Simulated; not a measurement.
Stationary points along a deformation path in TaRu

The calculation used DFT PBEsol, scalar-relativistic, plane waves, PAW. Cutoff 420 eV, Γ-centred 22×22×20 k-points, Gaussian smearing of 0.15 eV. Spin–orbit coupling is left out, which can shift energies with elements as heavy as these. No spin polarisation. Energies are free energies at this smearing, counted from the undisturbed cell; pressure is positive in compression.

Reference structure (relaxed at this level; with this scan's settings it stands at -0.1 GPa; it needn't be the usual structure):

```yaml
crystal:
  lattice:
    - [2.13774, -2.13824, 0.00000]
    - [2.13774, 2.13824, 0.00000]
    - [0.00000, 0.00000, 3.38997]
  atoms:
    - { symbol: Ta, position: [0.50000, 0.50000, 0.50000] }
    - { symbol: Ru, position: [0.00000, 0.00000, 0.00000] }
```

At fixed volume and fractional coordinates, lengths along (0.000, 0.000, 1.000) are scaled against those across it; ρ is that ratio over its starting value. V = 15.496 Å³/atom. Δσ is the stress along the axis less the mean stress across it (compression positive).

```csv
ρ,ΔE (meV/atom),Δσ (GPa),space group
0.850,25.0,-1.17,Cmmm
0.920,25.3,6.00,Cmmm
1.000,0.0,-0.24,Cmmm
1.100,49.6,-14.92,Cmmm
1.200,139.9,-15.23,Cmmm
```

Task: How does the stress give the slope of the energy, and where is the energy stationary?

Result: Along the path d ln(length) is 2/3 d ln ρ on the axis and −1/3 d ln ρ across it, so dE/d ln ρ = −(2/3) V Δσ: the energy falls with ρ where Δσ is positive. Δσ vanishes or changes sign between ρ = 0.850 and 0.920, a maximum (near 0.86 by linear interpolation); between ρ = 0.920 and 1.000, a minimum (near 1.00 by linear interpolation). Pairs of stationary points between two samples would go unseen, and could change a minimum read from distant neighbours into a maximum.

Task: Integrate that slope from ρ = 1 to 0.850 by the trapezoid rule.

Result: With V/N in Å³ and 1 eV/Å³ = 160.2 GPa the slopes at ρ = 1.000, 0.920, 0.850 are 15, -387, 75 meV/atom per unit of ln ρ. The steps add 15.5 + 12.3 = 27.8 meV/atom, against 25.0 from the energies; the trapezoid rule misses the curvature of the slope within each step.

In a metal these slopes depend on the k mesh and the smearing.

Cost: 5 runs of about 3.8 core-minutes in all, on Intel Xeon Platinum 8259CL (Skylake/Cascade Lake) (shared hosts).